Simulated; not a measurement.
# MgTe: the effect of functional

Crystal: MgTe.

```
CELL_PARAMETERS angstrom
4.42773 0.00000 0.00000
-2.21386 3.83453 0.00000
0.00000 0.00000 7.18037
ATOMIC_POSITIONS crystal
Te 0.66667 0.33333 0.88500
Te 0.33333 0.66667 0.38500
Mg 0.66667 0.33333 0.50000
Mg 0.33333 0.66667 0.00000
```

The cell isn't the ideal one: volume scaled by 0.94.

Alike in all runs:

```yaml
Program: an electronic-structure code
Task: single point
Potentials_or_basis: built-in PAW
k_mesh: 7 × 7 × 4
Occupations: fermi-dirac, width 0.05 eV
Spin: no spin polarisation
```

```tsv
functional	cutoff	gap on the mesh (eV)	pressure (GPa)	largest force (eV/Å)
PBEsol	420 eV (not typed: the program's choice for these potentials)	2.72	4.0	0.26
r2SCAN	500 eV (not typed: the program's choice for these potentials)	3.52	4.8	0.28
LDA	420 eV (not typed: the program's choice for these potentials)	?	?	?
```

**Question.** What does the run with functional LDA give?

**Answer.** gap on the mesh 2.61 eV; pressure 2.6 GPa; largest force 0.26 eV/Å.

Caveats: odd divisions of the mesh miss points on the zone boundary, where band edges often lie, so the gap on the mesh can be too wide; spin-orbit coupling is left out, which moves the levels of the heavy elements; the PAW data sets come from PBE, with cores solved anew for the run's functional, which leaves a small shift of forces and pressure.

A k mesh can miss the band edges.

Runs at the PBE level aren't shown here.

Wall times with 4 atoms in the input: PBEsol single point, 6.3 s; LDA single point, 8.5 s; r2SCAN single point, 14 s. They ran on one thread of Intel Xeon at 2.3 GHz. Launch command: `dft run input.yaml --threads 1 --pin off --max-ram 3584MiB --backend cpu --events-out ev --progress --plain --runs-dir out`. Each time covers all that its run computed. The hosts were shared with other jobs. The program was a development build.
